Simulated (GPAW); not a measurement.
Runs of GPAW 26.7.0 on ZnS. The structure is cubic, space group F-43m (No. 216). Conventional cell: a = 5.404 Å, b = 5.404 Å, c = 5.404 Å, α = 90.00°, β = 90.00°, γ = 90.00°. Zn (site symmetry -43m) is surrounded by 4 S at 2.34 Å. S (site symmetry -43m) has 4 Zn at 2.34 Å as nearest neighbours. 

```tsv
task	cell	optimizer	fmax	max steps	target pressure	convergence	gap on the mesh (eV)	pressure (GPa)
relaxation of cell and atoms	relaxed to 5 GPa	BFGS	0.02 eV/Å	60	5 GPa	density=1e-05 forces=0.0001	2.32	5.0
relaxation of cell and atoms	relaxed to 10 GPa	BFGS	0.02 eV/Å	60	10 GPa	density=1e-05 forces=0.0001	2.52	9.8
relaxation of cell and atoms	relaxed to 2 GPa	BFGS	0.02 eV/Å	60	2 GPa	density=1e-05 forces=0.0001	(b)	2.0
single point	as given	-	-	-	-	-	(a)	-2.0
```

Alike in all rows: level PBEsol; potentials or basis PAW data sets generated in the run's folder for this functional, pw; no spin polarisation; k mesh 9 × 9 × 9; cutoff (eV) 600; smearing fermi-dirac 0.05 eV.

Question: Fill in the values left out.

Answer: (a) 1.97; (b) 2.19.

Caveats: the real-space grid changes only in steps as the cell moves (some runs); an odd mesh through Γ misses points on the zone boundary, where band edges often lie (some runs).

Runs at the PBE level aren't shown here.

Wall times with 2 atoms in the input: PBEsol single point, 17 s on one thread of AMD EPYC 7R43 (Zen 3); PBEsol cell relaxation (3 runs), 63 to 68 s each on one thread of Arm Neoverse V2. Each time covers all that its run computed. The hosts were shared with other jobs, which can slow a run.
